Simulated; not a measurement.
Could ZnNi exist in this structure?

Plane-wave DFT with scalar-relativistic PAW potentials. The crystal relaxes under PBE to P4/mmm with a = 2.713 Å, c = 3.280 Å, 12.07 Å³/atom. No spin polarisation.

```yaml
crystal:
  lattice:
    - [2.71344, 0.00000, 0.00000]
    - [0.00000, 2.71344, 0.00000]
    - [0.00000, 0.00000, 3.27957]
  atoms:
    - { symbol: Zn, position: [0.50000, 0.50000, 0.50000] }
    - { symbol: Ni, position: [0.00000, 0.00000, 0.00000] }
```

Q: Test it against the elements, against displacements at the zone centre and against strain.

A:
- Energy over the elements: -0.251 eV/atom (PBE, standard states in the same functional, gases uncorrected)
- Optical modes at Γ: all 3 real, 230 to 276 cm⁻¹ (LDA, no gap at this level, so no LO-TO term)
- Least eigenvalue of the elastic tensor: 39 GPa (LDA, smearing 0.15 eV on a cell relaxed with it; where the run has no gap this value hangs on mesh and smearing)

It passes all three tests. So it is a local minimum against everything tried and bound against the elements. Modes at other wave vectors, other structures and decomposition into other compounds weren't tested here. The modes and the tensor belong to cells relaxed at their own level (11.06 Å³/atom for the tensor), not to the cell shown; modes and shear constants soften as a cell grows, so the larger cell shown may fail a test that the smaller one passes.

Time and hardware: 7 timed runs behind this needed 1.3 s to 3.4 min of wall time each (median 17 s), on 1 to 4 threads of various Arm Neoverse and Intel Xeon processors (where recorded). For example: PBE cell relaxation (2 atoms), 56 s on 2 threads; LDA phonon run, 1.9 min on one thread; LDA elastic-constant run (2 atoms), 3.4 min on one thread. Each time covers all that its run computed. Some hosts were shared, and the program was a development build.
